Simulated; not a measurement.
# VO2 (P2_1/c): notebook, part 2 of 2

The steps go on from the part before.

### Step 8. Single point, SVWN5, collinear spin, ferromagnetic start, 10.90 Å³/atom (volume scaled by 1.06)

The input, input.yaml:

```yaml
crystal:
  lattice:
    - [5.5431097169, 0.0, 0.0]
    - [0.0, 4.593310902, 0.0]
    - [-2.0767490207, 0.0, 5.1364313974]
  atoms:
    - { symbol: V, position: [0.249167, 0.004216, 0.245184], spin: 2.0 }
    - { symbol: V, position: [0.750833, 0.504216, 0.254816], spin: 2.0 }
    - { symbol: V, position: [0.750833, 0.995784, 0.754816], spin: 2.0 }
    - { symbol: V, position: [0.249167, 0.495784, 0.745184], spin: 2.0 }
    - { symbol: O, position: [0.400806, 0.298629, 0.10095] }
    - { symbol: O, position: [0.599194, 0.798629, 0.39905] }
    - { symbol: O, position: [0.599194, 0.701371, 0.89905] }
    - { symbol: O, position: [0.400806, 0.201371, 0.60095] }
    - { symbol: O, position: [0.100155, 0.798315, 0.90094] }
    - { symbol: O, position: [0.899845, 0.298315, 0.59906] }
    - { symbol: O, position: [0.899845, 0.201685, 0.09906] }
    - { symbol: O, position: [0.100155, 0.701685, 0.40094] }
hamiltonian:
  xc: { exchange: slater, correlation: vwn5 }
  pseudopotentials: { kind: paw }
magnetization:
  spin_polarized: true
kpoints:
  mp_grid: { grid: [5, 6, 5] }
scf:
  occupations: { method: fermi_dirac, width: 0.05 }
output:
  forces: true
  stress: true
  eigenvalues: true
```

Started as:

```sh
$ dft run input.yaml --threads 2 --pin off --max-ram 5120MiB --backend cpu --events-out ev --progress --plain --runs-dir out
```

It took 47 s on 2 threads of Arm Neoverse V1, shared host; peak memory 0.85 GiB.

The run converged. Its results:

| Quantity | Value |
| --- | --- |
| Free energy | -15891.9854 eV |
| Pressure | -31.5 GPa |
| Largest force | 0.420 eV/Å |
| Band gap on the k mesh | none (metal or under the smearing width) |
| Net moment | 4.00 μB per cell |
| Absolute moment | 5.06 μB per cell |
| Site moments | V +0.85; O -0.06 μB |

Caveat: the pressure holds a Pulay correction of +1.0 GPa for the finite cutoff; semilocal functionals often make such compounds metallic where correlation or magnetic order opens a gap, which also shifts bond lengths; the PAW data sets come from PBE, with cores solved anew for the run's functional, which leaves a small shift of forces and pressure.

### Step 9. Equation of state, SVWN5, collinear spin, ferromagnetic start

Potentials or basis: built-in PAW.

This step only gathers the single runs of the series.

What came out:

```
Equilibrium volume                        : 9.33 Å³/atom (rough: see the caveat)
Bulk modulus at fixed shape and positions : 288 GPa (rough)
```

Energy against volume, from the lowest point:
| volume (Å³/atom) | energy (meV/atom) |
| --- | --- |
| 9.665 | 0.00 |
| 9.870 | 15.13 |
| 10.076 | 36.17 |
| 10.281 | 62.53 |
| 10.487 | 93.50 |
| 10.693 | 128.67 |
| 10.898 | 167.44 |

Caveat: the minimum lies near or beyond the end of the volumes run; the cell was scaled at fixed shape and fractional positions, which overstates the stiffness of a crystal with free parameters, most of all of layers and chains.

### Step 10. Band structure, PBE, collinear spin, ferromagnetic start

input.yaml, as its differences from that of step 8:

```diff
@@ -2,5 +2,5 @@
   lattice:
-    - [5.5431097169, 0.0, 0.0]
-    - [0.0, 4.593310902, 0.0]
-    - [-2.0767490207, 0.0, 5.1364313974]
+    - [5.4364849039, 0.0, 0.0]
+    - [0.0, 4.504956, 0.0]
+    - [-2.0368015928, 0.0, 5.0376292691]
   atoms:
@@ -19,4 +19,4 @@
 hamiltonian:
-  xc: { exchange: slater, correlation: vwn5 }
-  pseudopotentials: { kind: paw }
+  xc: pbe
+  pseudopotentials: { kind: nc, source: spms }
 magnetization:
@@ -25,4 +25,11 @@
   mp_grid: { grid: [5, 6, 5] }
+  band_path:
+    path:
+      - [[0.0, 0.0, 0.0], [-0.5, 0.0, 0.0], [-0.6364284002, 0.0, 0.3637863938], [-0.5, 0.0, 0.5], [-0.5, -0.5, 0.5], [-0.3635715998, -0.5, 0.6362136062], [0.0, -0.5, 0.5], [0.0, 0.0, 0.5], [-0.3635715998, 0.0, 0.6362136062]]
+      - [[-0.6364284002, -0.5, 0.3637863938], [-0.5, -0.5, 0.0], [0.0, -0.5, 0.0]]
+      - [[-0.5, 0.0, 0.0], [-0.5, -0.5, 0.0]]
+    npoints: 10
 scf:
   occupations: { method: fermi_dirac, width: 0.05 }
+  n_extra_bands: 30
 output:
@@ -31 +38,2 @@
   eigenvalues: true
+  fatbands: false
```

Potentials or basis: SPMS NC.

Started as:

```sh
$ dft run input.yaml --threads 2 --pin off --max-ram 5120MiB --backend cpu --events-out ev --progress --plain --runs-dir out
```

What it wrote:

```text
Warning: RAYON_NUM_THREADS=2 ignored (pool sized by the plan → 2); use --threads N
scf.n_extra_bands = 30 over 50 filled bands (N_el = 100.0): the run solves 80 bands
Engine: dft, aarch64-unknown-linux-gnu
Pseudopotentials: kind: nc
Pseudopotential: V, nc, valence charge 13, recommended cutoff 843.5529736256279 eV (normal), V.nc.paw
Pseudopotential: O, nc, valence charge 6, recommended cutoff 1034.032677347544 eV (normal), O.nc.paw
Functional definition: PBE
  parameter kappa = 0.804
  parameter beta = 0.06672455060314922
  exchange = pbe_x(kappa = kappa, mu = beta*pi^2/3)
  correlation = pbe_c(beta = beta)
Crystal: 12 atoms, lattice volume = 123.377 Å³
Basis set: ecut = 1034.032677347544 eV, 9331 PW (Γ), exchange–correlation on 120×96×120 points (8 copies of the dense FFT grid, shifted against one another)
Bands: 80, of which v1, the nominal top of the filled ones, is band 50 counted from 1 (49 counted from 0)
Symmetry: 4 space group operations
Space group: P21/c (ITA 14), of the structure as read, at distance tolerance 5.0e-5 Å
Magnetic group: BNS 14.75 (UNI 82), of the structure as read, at distance tolerance 5.0e-5 Å
k-points: 52 of 150
Non-local potential: V, projectors of the file, l = 0: 2, l = 1: 2, l = 2: 2
Non-local potential: O, projectors of the file, l = 0: 2, l = 1: 2, l = 2: 1
Initial density: superposition of atomic densities (chi_scale 0.1, normalization cell, long waves kept (reshape's long-wave potential 0.00 eV rms))
Starting moments: Σ|m| = 8 μB on 4 of 12 sites
Initial wavefunctions: pseudopotential atomic-orbital guess
Functional: x = pbe(κ = 0.804, μ = 0.2195149727645171), c = pbe(β = 0.06672455060314922)
SCF iter   1: F=—  HF=-11575.418056 eV  |F-HF|=—  |Δ(HF+E_count)|=         —  Δρ=7.39e-2 (↑4.58e-2 ↓7.39e-2)  dr2=3.49e0  dr2_m=3.35e0  M=4.000 μB ∫|m|=6.127 μB  β_m=0.30  ethr=3.10e-3  ⟨swp⟩=5.9  Hψ=31383  notcnv=0  defer=653
preconditioner: auto → Kerker (q_TF=auto, 2.634 Å⁻¹)  [metal: Δε(μ)=0.008 eV  Ē_g=13.611 eV  σ=0.050 eV  W_gap=0.04  n_scr=34 (ndim 8)  ℏωp=27.6 eV  f_vac=0.000  D(μ)=11.78/eV (n_scr^D=144)]
spin=Collinear: Kerker preconditioning applied to the charge; magnetization (m = ρ↑ − ρ↓) channel mixes plain (no charge-response kernel on spin).
SCF iter   2: F=—  HF=-11575.467236 eV  |F-HF|=—  |Δ(HF+E_count)|=   4.92e-2  Δρ=5.15e-2 (↑3.76e-2 ↓5.15e-2)  dr2=1.70e0  dr2_m=1.86e0  M=4.000 μB ∫|m|=5.842 μB  β_m=0.30  ethr=3.10e-3  ⟨swp⟩=1.5  Hψ=11045  notcnv=0  defer=721
spin-set hold released at iteration 2 (site moments show no strong build): the magnetisation degrees of freedom join the quasi-Newton model from the next iteration; the mixer history was kept
[... 14 lines left out ...]
Spin contamination: 0.1227 ħ² per cell (⟨S²⟩ above its minimum at these occupations)
Per-site moments (μB) at R_I (Å): [(0.865306111239264, 0.7758227093661664), (0.8653061112392646, 0.7758227093661663), (0.8653061112392644, 0.7758227093661663), (0.8653061112392647, 0.7758227093661664), (-0.07594823163275898, 0.7758227093661664), (-0.07594823163275921, 0.7758227093661663), (-0.07594823163275909, 0.7758227093661663), (-0.0759482316327593, 0.7758227093661664), (-0.07706720979993978, 0.7981672990043411), (-0.07706720979993963, 0.7981672990043414), (-0.07706720979993986, 0.7981672990043414), (-0.07706720979993972, 0.7981672990043412)]
Free energy (F): -11575.704593 eV
Harris-Foulkes:  -11575.704593 eV  (|F-HF|=4.44e-8)
Internal energy: -11575.617278 eV  (E = F + TS)
E sigma→0 (E₀):  -11575.660935 eV
Entropy (-TS):   -0.087315 eV (-7.276 meV/atom)
Fermi energy:    10.269624 eV
--- Per-component energies (eV) ---
  E_band       = -931.881518
  E_kinetic    = 5496.467667
  E_local      = -8490.083269  (includes V_loc(G=0)·N_el)
  E_nonlocal   = -1212.394114
  E_hartree    = 2761.509556
  E_xc         = -2120.465304
  E_vxc        = -2248.889208  (∫ρ·V_xc dr)
  E_ewald      = -8010.651813
  E_smearing   = -0.087315  (= −TS)
  E_closure    = -0.000000  (closes the sum)
  Σ components = -11575.704593   (vs F -11575.704593, Δ=0.00e0)
--- Forces (eV/Å), atoms counted from 1 ---
  atom   1  V     -0.15549140    -0.05751464    -0.15120033
  atom   2  V      0.15549140    -0.05751464     0.15120033
  atom   3  V      0.15549140     0.05751464     0.15120033
  atom   4  V     -0.15549140     0.05751464    -0.15120033
  atom   5  O      0.18721958     0.22806661    -0.10634283
  atom   6  O     -0.18721958     0.22806661     0.10634283
  atom   7  O     -0.18721958    -0.22806661     0.10634283
  atom   8  O      0.18721958    -0.22806661    -0.10634283
  atom   9  O     -0.10119452     0.15662994     0.10101369
  atom  10  O      0.10119452     0.15662994    -0.10101369
  atom  11  O      0.10119452    -0.15662994    -0.10101369
  atom  12  O     -0.10119452    -0.15662994     0.10101369
  max |Σ_I F_I| component: 8.33e-17 eV/Å
--- Stress (GPa, compression-positive) ---
       -7.933201       0.000000      -8.042232
        0.000000      -2.686645      -0.000000
       -8.042232      -0.000000     -14.335855
  P = ⅓ Tr σ = -8.3186 GPa (-83.186 kbar)
--- Band table (eV; the first three rows and the last of 104) ---
  k-point 0 ↑: bands = ["-55.6981", "-55.6896", "-55.6793", "-55.6793", "-29.6815", "-29.6801", "-29.5643", "-29.5628", "-29.5227", "-29.5212", "-29.5034", "-29.4825", "-29.4795", "-29.4780", "-29.4666", "-29.4666", "-9.2199", "-7.9451", "-7.9444", "-7.8100", "-7.5572", "-7.5527", "-7.3281", "-7.3235", "2.9951", "3.5558", "3.8522", "3.8531", "4.0573", "4.8058", "4.8061", "5.1379", "5.1444", "5.4462", "5.4516", "6.4769", "6.5033", "6.5122", "6.5131", "6.6542", "6.9419", "6.9449", "8.1435", "8.1510", "8.2984", "8.7047", "8.7197", "9.2571", "9.4647", "9.7190", "9.7235", "9.7572", "9.9524", "9.9593", "9.9691", "10.3323", "10.3331", "11.7119", "11.7177", "12.1711", "12.2034", "12.4101", "12.4118", "14.1520", "14.1580", "14.8692", "14.8833", "15.4360", "16.9717", "20.2698", "20.2792", "21.5241", "21.5287", "23.1884", "23.1923", "23.5569", "24.1315", "25.0635", "25.2693", "25.2889"]
  k-point 1 ↑: bands = ["-55.6963", "-55.6886", "-55.6810", "-55.6802", "-29.6652", "-29.6619", "-29.5599", "-29.5579", "-29.5258", "-29.5230", "-29.5181", "-29.5010", "-29.4800", "-29.4786", "-29.4696", "-29.4694", "-9.1019", "-8.0438", "-7.8906", "-7.7855", "-7.5809", "-7.5739", "-7.3891", "-7.3617", "3.1895", "3.6805", "4.0294", "4.1372", "4.2196", "4.5756", "4.7839", "5.0485", "5.0746", "5.2539", "5.7085", "5.9964", "6.3233", "6.5293", "6.5882", "6.6537", "7.0172", "7.1255", "7.6629", "7.8179", "8.2163", "8.3170", "8.3311", "9.1138", "9.7690", "9.7901", "9.9291", "9.9416", "10.1477", "10.2371", "10.3195", "10.4177", "10.4468", "11.6199", "11.6525", "12.0910", "12.4017", "12.4696", "12.5430", "13.9406", "13.9734", "14.5998", "14.8423", "15.2925", "17.3710", "20.6515", "20.7242", "20.9164", "21.7091", "23.2977", "23.5730", "23.7960", "24.1373", "24.7782", "25.1650", "25.2577"]
  k-point 2 ↑: bands = ["-55.6917", "-55.6869", "-55.6849", "-55.6827", "-29.6230", "-29.6148", "-29.5687", "-29.5544", "-29.5415", "-29.5415", "-29.5304", "-29.5294", "-29.4805", "-29.4799", "-29.4743", "-29.4742", "-8.7830", "-8.3702", "-7.7455", "-7.7221", "-7.6430", "-7.5541", "-7.5375", "-7.4462", "3.6763", "4.0268", "4.1927", "4.4380", "4.4770", "4.5297", "4.6854", "4.8726", "5.2224", "5.3738", "5.4027", "5.6783", "5.8663", "6.3987", "6.5814", "6.6629", "6.7725", "6.7766", "7.4233", "7.7577", "7.8191", "7.8715", "8.4297", "8.7711", "9.8700", "9.9025", "10.2049", "10.2868", "10.3754", "10.5209", "10.5879", "10.6181", "10.8932", "11.3353", "11.5986", "11.8211", "12.7682", "12.8753", "12.9445", "13.3933", "13.6387", "13.9827", "14.8138", "14.9783", "18.4448", "19.7498", "21.4152", "21.8169", "21.8652", "23.2550", "23.5582", "23.6262", "24.2668", "24.7037", "25.0932", "25.3713"]
  k-point 51 ↓: bands = ["-54.5610", "-54.5610", "-54.5487", "-54.5487", "-28.4401", "-28.4401", "-28.4357", "-28.4357", "-28.3828", "-28.3828", "-28.2435", "-28.2435", "-28.1697", "-28.1697", "-28.1413", "-28.1413", "-8.4597", "-8.4597", "-8.0427", "-8.0427", "-7.7103", "-7.7103", "-7.6253", "-7.6253", "3.7799", "3.7799", "4.1689", "4.1689", "4.5962", "4.5962", "4.9791", "4.9791", "5.5607", "5.5607", "6.1664", "6.1664", "6.3963", "6.3963", "6.9353", "6.9353", "7.0714", "7.0714", "7.2872", "7.2872", "7.8135", "7.8135", "8.1183", "8.1183", "11.2088", "11.2088", "11.4013", "11.4013", "11.5778", "11.5778", "12.0427", "12.0427", "12.4138", "12.4138", "12.4990", "12.4990", "13.3686", "13.3686", "14.3510", "14.3510", "14.5857", "14.5857", "15.1789", "15.1789", "20.2801", "20.2801", "21.3336", "21.3336", "22.5537", "22.5537", "23.2744", "23.2744", "24.4973", "24.4973", "24.8897", "24.8897"]
```

Run time: 4.2 min. Hardware: 2 threads of Arm Neoverse V1, shared host; peak memory 3.4 GiB.

What came out:

```yaml
Free_energy: -11575.7046 eV
Pressure: -8.3 GPa
Largest_force: 0.314 eV/Å
Band_gap_on_the_k_mesh: none (metal or under the smearing width)
Net_moment: 4.00 μB per cell
Absolute_moment: 5.35 μB per cell
Site_moments: V +0.87; O -0.08 μB
```

Forces on the atoms (eV/Å):
```
V   -0.155 -0.058 -0.151
V    0.155 -0.058  0.151
V    0.155  0.058  0.151
V   -0.155  0.058 -0.151
O    0.187  0.228 -0.106
O   -0.187  0.228  0.106
O   -0.187 -0.228  0.106
O    0.187 -0.228 -0.106
O   -0.101  0.157  0.101
O    0.101  0.157 -0.101
O    0.101 -0.157 -0.101
O   -0.101 -0.157  0.101
```

Stress tensor (GPa, compression positive):
```
 -7.93   0.00  -8.04
  0.00  -2.69   0.00
 -8.04   0.00 -14.34
```

Levels at the corners of the path, in eV from the Fermi level:
Spin up:
```tsv
point	band 49	band 50	band 51	band 52	band 53	band 54	band 55	band 56
Γ	-0.80	-0.55	-0.55	-0.51	-0.32	-0.31	-0.30	0.06
Y	-0.39	-0.34	0.01	0.06	0.17	0.23	0.28	0.47
H	-0.14	-0.10	-0.10	0.16	0.22	0.45	0.47	0.94
C	-0.16	-0.16	0.05	0.05	0.41	0.41	0.72	0.72
E	-0.74	-0.74	-0.56	-0.56	-0.28	-0.28	0.06	0.06
M1	-0.47	-0.47	-0.34	-0.34	-0.07	-0.07	0.22	0.22
A	-0.07	-0.07	-0.01	-0.01	0.19	0.19	0.21	0.21
X	-0.37	-0.37	0.03	0.03	0.19	0.19	0.39	0.39
H1	-0.14	-0.10	-0.10	0.16	0.22	0.45	0.47	0.94
M	-0.47	-0.47	-0.34	-0.34	-0.07	-0.07	0.22	0.22
D	-0.07	-0.07	-0.02	-0.02	0.20	0.20	0.21	0.21
Z	-0.17	-0.17	0.07	0.07	0.39	0.39	0.41	0.41
Y	-0.39	-0.34	0.01	0.06	0.17	0.23	0.28	0.47
D	-0.07	-0.07	-0.02	-0.02	0.20	0.20	0.21	0.21
```
Spin down:
```
point  band 44  band 45  band 46  band 47  band 48  band 49  band 50  band 51  band 52  band 53
    Γ    -2.29    -2.08    -1.71    -1.70    -1.23     0.69     0.69     0.82     0.91     0.95
    Y    -2.54    -2.50    -2.41    -1.89    -1.83     0.89     0.91     1.39     1.47     1.51
    H    -2.77    -2.76    -2.69    -1.91    -1.91     1.28     1.37     1.39     1.39     1.67
    C    -3.21    -2.67    -2.67    -1.96    -1.96     1.36     1.36     1.65     1.65     1.73
    E    -2.85    -2.46    -2.46    -2.28    -2.28     0.69     0.69     0.80     0.80     1.06
   M1    -3.04    -2.70    -2.70    -2.25    -2.25     0.88     0.88     1.04     1.04     1.19
    A    -3.17    -2.28    -2.28    -2.27    -2.27     1.24     1.24     1.25     1.25     1.58
    X    -2.54    -2.45    -2.45    -1.86    -1.86     0.89     0.89     1.42     1.42     1.56
   H1    -2.77    -2.76    -2.69    -1.91    -1.91     1.28     1.37     1.39     1.39     1.67
    M    -3.04    -2.70    -2.70    -2.25    -2.25     0.88     0.88     1.04     1.04     1.19
    D    -3.14    -2.31    -2.31    -2.24    -2.24     1.21     1.21     1.28     1.28     1.58
    Z    -2.62    -1.95    -1.95    -1.86    -1.86     1.36     1.36     1.38     1.38     1.64
    Y    -2.54    -2.50    -2.41    -1.89    -1.83     0.89     0.91     1.39     1.47     1.51
    D    -3.14    -2.31    -2.31    -2.24    -2.24     1.21     1.21     1.28     1.28     1.58
```

Caveat: the pressure holds a Pulay correction of +0.5 GPa for the finite cutoff; semilocal functionals often make such compounds metallic where correlation or magnetic order opens a gap, which also shifts bond lengths. With open d or f shells a metallic result of PBE can be an artefact of self-interaction; +U or a hybrid may open a gap.
